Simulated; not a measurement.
**Bands of CsCuO**

```
Cs Cu O
1.0
     2.94950   -5.11900    0.00000
     2.94950    5.11900    0.00000
     0.00000    0.00000    5.08600
Cs Cu O
2 2 2
Direct
  0.67150 0.32850 0.75000
  0.32850 0.67150 0.25000
  0.00000 0.00000 0.50000
  0.00000 0.00000 0.00000
  0.12610 0.87390 0.75000
  0.87390 0.12610 0.25000
```

Atoms are numbered in the order listed.

Conventional cell: a = 5.899 Å, b = 10.238 Å, c = 5.086 Å, α = 90.00°, β = 90.00°, γ = 90.00°. Around Cs (atom 1) lie 4 O at 2.99 to 3.28 Å. Cu (atom 3) has 2 O at 1.81 Å as nearest neighbours. O (atom 5) has 2 Cu at 1.81 Å as nearest neighbours.

The cell is COD entry 1536958, as deposited and not checked against the literature; nothing was relaxed.

Spin–orbit coupling is left out, though it moves levels of the heavy atoms by tenths of an eV or more.

Theory: DFT, PBE, all-electron LAPW, scalar-relativistic.

Numerical set-up: a Γ-centred 6×6×6 k mesh, Fermi–Dirac smearing of 0.08 eV, basis error target 0.5 meV/atom, no spin polarisation.

Points in fractions of the reciprocal vectors of this cell: Γ (0, 0, 0), Y (-0.5, 0.5, 0), C0 (-0.333, 0.667, 0), Σ0 (0.333, 0.333, 0), Z (0, 0, 0.5), A0 (0.333, 0.333, 0.5), E0 (-0.333, 0.667, 0.5), T (-0.5, 0.5, 0.5). The path joins them by straight lines in the order Γ–Y–C0–Σ0–Γ–Z–A0–E0–T; legs that retrace an earlier one aren't tabulated. Energies are in eV from the top of the valence band.

Problem. List the levels at Γ between -8 and 6 eV.

Solution. -5.39, -5.27, -3.92, -3.39 (×2), -3.28, -2.62, -2.38, -2.22, -2.08, -1.89, -1.82, -1.78, -1.64, -0.07, 0.00, 1.15, 1.31, 2.35, 4.23, 4.44, 4.76, 4.88, 5.01, 5.43, 5.71.

Problem. List the levels at Y between -8 and 6 eV.

Solution. -5.53, -5.36, -3.99, -3.33, -3.23, -3.07, -2.40, -2.40, -2.26, -2.07, -1.90, -1.86, -1.67, -1.64, -0.13, -0.12, 2.30, 3.16, 3.19, 3.34, 3.37, 3.83, 4.71, 4.83, 5.42, 5.85, 5.91.

Problem. List the levels at Σ0 between -8 and 6 eV.

Solution. -5.53, -5.33, -4.30, -3.32, -3.30, -3.09, -2.94, -2.43, -2.23, -2.05, -1.91, -1.87, -1.74, -1.64, -0.34, -0.14, 1.90, 2.55, 2.93, 3.23, 4.19, 4.45, 4.67, 5.54, 5.89.

Problem. What is the band gap?

Solution. 1.11 eV.

Kohn–Sham gaps of semilocal functionals usually fall short of measured ones.

The run behind this (6 atoms in its input) took 5.7 min (wall time) on 2 threads (processor not recorded). The program was a development build.
